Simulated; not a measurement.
## Does relaxation matter for the field gradients of Si with La replacing Si?

Start: a supercell of Si (space group P6_3/mmc) built from a COD entry, with all atoms left at the host's positions.

```cif
data_structure
_symmetry_space_group_name_H-M 'P 1'
_symmetry_Int_Tables_number 1
_cell_length_a 11.3844
_cell_length_b 7.5896
_cell_length_c 12.7099
_cell_angle_alpha 90.000
_cell_angle_beta 90.000
_cell_angle_gamma 120.000
_cell_volume 951.05
loop_
_atom_site_label
_atom_site_type_symbol
_atom_site_fract_x
_atom_site_fract_y
_atom_site_fract_z
_atom_site_occupancy
La1 La 0.00000 0.00000 0.40620 1
Si2 Si 0.00000 0.50000 0.40620 1
Si3 Si 0.33333 0.00000 0.40620 1
Si4 Si 0.33333 0.50000 0.40620 1
Si5 Si 0.66667 0.00000 0.40620 1
Si6 Si 0.66667 0.50000 0.40620 1
Si7 Si 0.00000 0.00000 0.90620 1
Si8 Si 0.00000 0.50000 0.90620 1
Si9 Si 0.33333 0.00000 0.90620 1
Si10 Si 0.33333 0.50000 0.90620 1
Si11 Si 0.66667 0.00000 0.90620 1
Si12 Si 0.66667 0.50000 0.90620 1
Si13 Si 0.00000 0.00000 0.09380 1
Si14 Si 0.00000 0.50000 0.09380 1
Si15 Si 0.33333 0.00000 0.09380 1
Si16 Si 0.33333 0.50000 0.09380 1
Si17 Si 0.66667 0.00000 0.09380 1
Si18 Si 0.66667 0.50000 0.09380 1
Si19 Si 0.00000 0.00000 0.59380 1
Si20 Si 0.00000 0.50000 0.59380 1
Si21 Si 0.33333 0.00000 0.59380 1
Si22 Si 0.33333 0.50000 0.59380 1
Si23 Si 0.66667 0.00000 0.59380 1
Si24 Si 0.66667 0.50000 0.59380 1
Si25 Si 0.11111 0.33333 0.34370 1
Si26 Si 0.11111 0.83333 0.34370 1
Si27 Si 0.44444 0.33333 0.34370 1
Si28 Si 0.44444 0.83333 0.34370 1
Si29 Si 0.77778 0.33333 0.34370 1
Si30 Si 0.77778 0.83333 0.34370 1
Si31 Si 0.22222 0.16667 0.84370 1
Si32 Si 0.22222 0.66667 0.84370 1
Si33 Si 0.55556 0.16667 0.84370 1
Si34 Si 0.55556 0.66667 0.84370 1
Si35 Si 0.88889 0.16667 0.84370 1
Si36 Si 0.88889 0.66667 0.84370 1
Si37 Si 0.11111 0.33333 0.15630 1
Si38 Si 0.11111 0.83333 0.15630 1
Si39 Si 0.44444 0.33333 0.15630 1
Si40 Si 0.44444 0.83333 0.15630 1
Si41 Si 0.77778 0.33333 0.15630 1
Si42 Si 0.77778 0.83333 0.15630 1
Si43 Si 0.22222 0.16667 0.65630 1
Si44 Si 0.22222 0.66667 0.65630 1
Si45 Si 0.55556 0.16667 0.65630 1
Si46 Si 0.55556 0.66667 0.65630 1
Si47 Si 0.88889 0.16667 0.65630 1
Si48 Si 0.88889 0.66667 0.65630 1
```

Atoms are numbered from 1 in the order listed; like atoms form one site, named after its first atom.

Method: Kohn–Sham DFT, PBE, plane waves and PAW, scalar-relativistic, 420 eV cutoff, Γ-centred 2×3×2 k-points, Fermi–Dirac smearing 0.01 eV, cell charge -1.

The largest force at the start is 6.5 eV/Å. Relaxing the ions at fixed cell moves them by 1.348 Å at most (atom 25, Si) and 0.342 Å rms.

```
site  atom  moved (Å)                   first shell before                              first shell after  V_zz before (10²¹ V/m²)  η before
  La     1      1.216                  4 Si at 2.33–2.38 Å  9 Si at 2.95–3.44 Å; also 4 Si at 3.68–3.89 Å                    -1.99      0.73
 Si2     2      0.257                  4 Si at 2.33–2.38 Å                            4 Si at 2.34–2.38 Å                     1.21      0.99
 Si3     3      0.197                  4 Si at 2.33–2.38 Å                            4 Si at 2.34–2.36 Å                    -1.17      0.10
 Si4     4      0.175                  4 Si at 2.33–2.38 Å                            4 Si at 2.34–2.37 Å                    -0.94      0.36
 Si5     5      0.173                  4 Si at 2.33–2.38 Å                            4 Si at 2.35–2.37 Å                    -0.94      0.42
 Si6     6      0.066                  4 Si at 2.33–2.38 Å                            4 Si at 2.33–2.35 Å                    -0.90      0.43
Si13    13      0.211                  4 Si at 2.33–2.38 Å                            4 Si at 2.35–2.37 Å                     0.93      0.03
Si18    18      0.060                  4 Si at 2.33–2.38 Å                            4 Si at 2.34–2.36 Å                     1.01      0.06
Si25    25      1.348  3 Si at 2.33–2.38 Å, 1 La at 2.33 Å       3 Si at 2.35–2.38 Å; also 1 Si at 2.66 Å                    -3.14      0.37
Si26    26      0.421  1 La at 2.33 Å, 3 Si at 2.33–2.38 Å       3 Si at 2.34–2.39 Å; also 1 La at 2.95 Å                    -3.11      0.29
Si28    28      0.157                  4 Si at 2.33–2.38 Å       4 Si at 2.36–2.37 Å; also 1 Si at 2.66 Å                    -0.82      0.30
Si29    29      0.059                  4 Si at 2.33–2.38 Å                            4 Si at 2.34–2.37 Å                     0.79      0.41
Si30    30      1.223  3 Si at 2.33–2.38 Å, 1 La at 2.33 Å                            3 Si at 2.33–2.36 Å                    -3.74      0.31
Si38    38      0.243                  4 Si at 2.33–2.38 Å                            4 Si at 2.34–2.39 Å                     1.15      0.08
Si47    47      0.180                  4 Si at 2.33–2.38 Å                            4 Si at 2.35–2.39 Å                     1.23      0.09
Si48    48      0.074                  4 Si at 2.33–2.38 Å                            4 Si at 2.33–2.37 Å                     1.21      0.19
```

Problem. What are V_zz and η after the relaxation?

Solution. 

```
site  atom  V_zz after  η after  change of V_zz
  La     1       -9.26     0.83               –
 Si2     2       -2.13     0.05               –
 Si3     3        1.02     0.21               –
 Si4     4        1.18     0.53               –
 Si5     5       -2.21     0.25               –
 Si6     6       -0.73     0.29               –
Si13    13        1.88     0.99           +0.95
Si18    18        0.56     0.84           -0.45
Si25    25       -2.89     0.14           +0.25
Si26    26       -4.11     0.37           -1.00
Si28    28        1.62     0.33               –
Si29    29       -0.76     0.65               –
Si30    30       -2.28     0.29           +1.46
Si38    38        1.59     0.38               –
Si47    47       -1.45     0.38               –
Si48    48       -0.87     0.95               –
```

The largest change of V_zz along a kept axis is on Si30, from -3.74 to -2.28. The whole tensor moves most on La, by 10.81 along its most changed direction. In per cent, |V_zz| changes by -39 to +32 on Si (all sites that start above 2). Where |V_zz| stays above 0.1 and the axes keep their order, η moves most on Si13, from 0.03 to 0.99. On Si25, Si37, Si17, Si27 (not all in the table) V_xx and V_yy change places (or their axes turn by over 50°), so the two values of η hide a larger change. On La, Si47, Si48, Si2, Si3, Si38, Si4, Si5 and 5 more sites (not all in the table) the largest principal value lies along another axis in the second run, so the two V_zz can't be compared directly. The table leaves out 32 of the 48 sites, with |V_zz| up to 3.39; their tensors move by 2.26 at most along any direction. The statements above cover all sites. The electronic state changes along with the positions (a gap opens), so the changes aren't those of geometry alone. The host's own positions weren't relaxed first, so part of the change far from the defect can be the host's relaxation.

The defect repeats with the cell of 48 atoms, so it feels its images: sites between two images don't show the values beside a lone defect, and zeros or small values of η there can come from the images' arrangement. Si carries a gradient in the pure host already, so the values there aren't the defect's effect alone. A uniform background compensates the cell's charge. Without spin–orbit coupling (the program notes it for La) the gradients can shift by some per cent, and by up to a factor of two, as the program warns.
Before: The run isn't spin-polarised, and a state with spin may lie lower. The defect cell has no gap above 0.1 eV on its mesh, so the values can hang on the smearing and the k-mesh. The cell keeps the host's lattice, where the PBE pressure is 6 GPa (in a charged cell this depends on the convention for the mean potential). The neighbours have not yet relaxed around the defect (largest force 6.5 eV/Å), so the values at and beside it are those of a strained start, not of the defect in a real crystal.
After: With a gap of 0.2 eV on this mesh, small gradients can still move by 0.1 × 10²¹ V/m² or more as the k-mesh gets denser.

Of two timed runs behind this (inputs of 48 atoms), the shorter needed 2.1 min of wall time and the longer 23 min, on one thread of Intel Xeon Platinum 8488C (Sapphire Rapids). Launch command: `dft run input.yaml --threads 1 --pin off --max-ram 3072MiB --backend cpu --events-out ev --progress --plain --runs-dir out`. The machines were shared with other jobs. The program was a development build.
